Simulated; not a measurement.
**Relaxation: NaCuO**

Launch command:

```bash
dft run input.yaml --threads 2 --pin off --max-ram 4096MiB --backend cpu --events-out ev --progress --plain --runs-dir out
```

Input:

```yaml
crystal:
  lattice:
    - [-4.38092872, 4.38092872, 2.30653181]
    - [4.38092872, -4.38092872, 2.30653181]
    - [4.38092872, 4.38092872, -2.30653181]
  atoms:
    - { symbol: O, position: [0.75, 0.93, 0.18] }
    - { symbol: O, position: [0.07, 0.25, 0.82] }
    - { symbol: O, position: [0.75, 0.57, 0.82] }
    - { symbol: O, position: [0.43, 0.25, 0.18] }
    - { symbol: Na, position: [0.25, 0.43, 0.18] }
    - { symbol: Na, position: [0.57, 0.75, 0.82] }
    - { symbol: Na, position: [0.25, 0.07, 0.82] }
    - { symbol: Na, position: [0.93, 0.75, 0.18] }
    - { symbol: Cu, position: [0.897, 0.1, 0.497] }
    - { symbol: Cu, position: [0.9, 0.397, 0.797] }
    - { symbol: Cu, position: [0.603, 0.4, 0.503] }
    - { symbol: Cu, position: [0.6, 0.103, 0.203] }
kpoints:
  mp_grid: { grid: [5, 5, 5], shift: [0, 0, 0] }
magnetization:
  spin_polarized: true
scf:
  occupations: { method: gaussian, width: 0.1606 }
  lower_state_search: "off"
hamiltonian:
  pseudopotentials: { kind: paw }
  xc: pbe
  hubbard:
    projectors: all-electron-ortho-atomic
    sites: [{ species: Cu, l: d, u_eff: 4.45 }]
basis:
  ecutwfc: 420
  fft_grid_basis: typed
relax:
  max_steps: 80
  f_tol: 0.03
output:
  forces: true
  stress: true
  eigenvalues: true
  bader: true
  populations: true
  elf: true
  write_potential: true
  volumetric_format: npy
  dos:
    e_range: [-12, 8]
    de: 0.05
    projected: { site_lists: { Cu: [Cu], Na: [Na], O: [O] } }
  write_density: true
checkpoint:
  read: saved_state
```

Origin of the cell: a database entry, scaled a little.

The saved state is a converged single point of the same cell.

Steps:

```
step  ΔF (meV/atom)  max force component (eV/Å)  SCF iterations  step was
   1            0.0                       2.862              11  accepted
   2          -69.0                       1.687               6  accepted
   3          -97.5                       0.207               6  accepted
   4          -97.8                       0.043               6  accepted
   5          -98.0                       0.006               7  accepted
```

Step 1, with forces in eV/Å:

```xyz
12
Lattice="-4.381 4.381 2.307 4.381 -4.381 2.307 4.381 4.381 -2.307" Properties=species:S:1:pos:R:3:forces:R:3 pbc="T T T" step=1
O     1.577    0.000    3.460    2.862   -0.093    0.000
O     4.381    2.804   -1.153   -0.093   -2.862    0.000
O     2.804    4.381    1.153   -2.862    0.093    0.000
O     0.000    1.577    1.153    0.093    2.862    0.000
Na    1.577    0.000    1.153   -0.116    0.003    0.000
Na    4.381    2.804    1.153    0.003    0.116    0.000
Na    2.804    4.381   -1.153    0.116   -0.003    0.000
Na    0.000    1.577    3.460   -0.003   -0.116    0.000
Cu   -1.314    5.669    1.153   -0.080    0.313    0.000
Cu    1.288    5.695    1.153    0.313    0.080    0.000
Cu    1.314    3.093    1.153    0.080   -0.313    0.000
Cu   -1.288    3.067    1.153   -0.313   -0.080    0.000
```

Step 2, with forces in eV/Å:

```xyz
12
Lattice="-4.381 4.381 2.307 4.381 -4.381 2.307 4.381 4.381 -2.307" Properties=species:S:1:pos:R:3:forces:R:3 pbc="T T T" step=2
O     1.667    0.002    3.460    1.687   -0.093    0.000
O     4.383    2.713   -1.153   -0.093   -1.687    0.000
O     2.713    4.379    1.153   -1.687    0.093    0.000
O    -0.002    1.667    1.153    0.093    1.687    0.000
Na    1.519    0.002    1.153    0.065   -0.001    0.000
Na    4.383    2.862    1.153   -0.001   -0.065    0.000
Na    2.862    4.379   -1.153   -0.065    0.001    0.000
Na   -0.002    1.519    3.460    0.001    0.065    0.000
Cu   -1.296    5.665    1.153   -0.068    0.277    0.000
Cu    1.284    5.677    1.153    0.277    0.068    0.000
Cu    1.296    3.097    1.153    0.068   -0.277    0.000
Cu   -1.284    3.085    1.153   -0.277   -0.068    0.000
```

Step 3, with forces in eV/Å:

```xyz
12
Lattice="-4.381 4.381 2.307 4.381 -4.381 2.307 4.381 4.381 -2.307" Properties=species:S:1:pos:R:3:forces:R:3 pbc="T T T" step=3
O     1.774    0.000    3.460   -0.207    0.000    0.000
O     4.381    2.607   -1.153    0.000    0.207    0.000
O     2.607    4.381    1.153    0.207    0.000    0.000
O     0.000    1.774    1.153    0.000   -0.207    0.000
Na    1.517    0.000    1.153    0.034    0.000    0.000
Na    4.381    2.864    1.153    0.000   -0.034    0.000
Na    2.864    4.381   -1.153   -0.034    0.000    0.000
Na    0.000    1.517    3.460    0.000    0.034    0.000
Cu   -1.300    5.680    1.153   -0.033    0.034    0.000
Cu    1.299    5.680    1.153    0.034    0.033    0.000
Cu    1.300    3.082    1.153    0.033   -0.034    0.000
Cu   -1.299    3.081    1.153   -0.034   -0.033    0.000
```

Step 4, with forces in eV/Å:

```xyz
12
Lattice="-4.381 4.381 2.307 4.381 -4.381 2.307 4.381 4.381 -2.307" Properties=species:S:1:pos:R:3:forces:R:3 pbc="T T T" step=4
O     1.760    0.000    3.460    0.037    0.000    0.000
O     4.381    2.621   -1.153    0.000   -0.037    0.000
O     2.621    4.381    1.153   -0.037    0.000    0.000
O     0.000    1.760    1.153    0.000    0.037    0.000
Na    1.525    0.000    1.153   -0.004    0.000    0.000
Na    4.381    2.856    1.153    0.000    0.004    0.000
Na    2.856    4.381   -1.153    0.004    0.000    0.000
Na    0.000    1.525    3.460    0.000   -0.004    0.000
Cu   -1.317    5.698    1.153    0.043   -0.043    0.000
Cu    1.317    5.698    1.153   -0.043   -0.043    0.000
Cu    1.317    3.064    1.153   -0.043    0.043    0.000
Cu   -1.317    3.064    1.153    0.043    0.043    0.000
```

Step 5, with forces in eV/Å:

```xyz
12
Lattice="-4.381 4.381 2.307 4.381 -4.381 2.307 4.381 4.381 -2.307" Properties=species:S:1:pos:R:3:forces:R:3 pbc="T T T" step=5
O     1.763    0.000    3.460    0.006    0.000    0.000
O     4.381    2.618   -1.153    0.000   -0.006    0.000
O     2.618    4.381    1.153   -0.006    0.000    0.000
O     0.000    1.763    1.153    0.000    0.006    0.000
Na    1.524    0.000    1.153    0.002    0.000    0.000
Na    4.381    2.857    1.153    0.000   -0.002    0.000
Na    2.857    4.381   -1.153   -0.002    0.000    0.000
Na    0.000    1.524    3.460    0.000    0.002    0.000
Cu   -1.308    5.689    1.153    0.001    0.000    0.000
Cu    1.308    5.689    1.153    0.000   -0.001    0.000
Cu    1.308    3.073    1.153   -0.001    0.000    0.000
Cu   -1.308    3.073    1.153    0.000    0.001    0.000
```

```yaml
Free_energy_lowered_by: 98.0 meV/atom
Final_pressure: 3.31 GPa
Relaxation_steps_listed: 5
```

Caveats: spin is on but no moment was typed; the SCF threshold is looser than advised for a stress; the database entry stands far from equilibrium and may be faulty; the relaxation held the start's symmetry, so the end may be a saddle point; wide smearing.

The run took 2.1 min on 2 threads of Arm Neoverse V2 (shared host), peak memory 0.9 GiB, from a saved density.
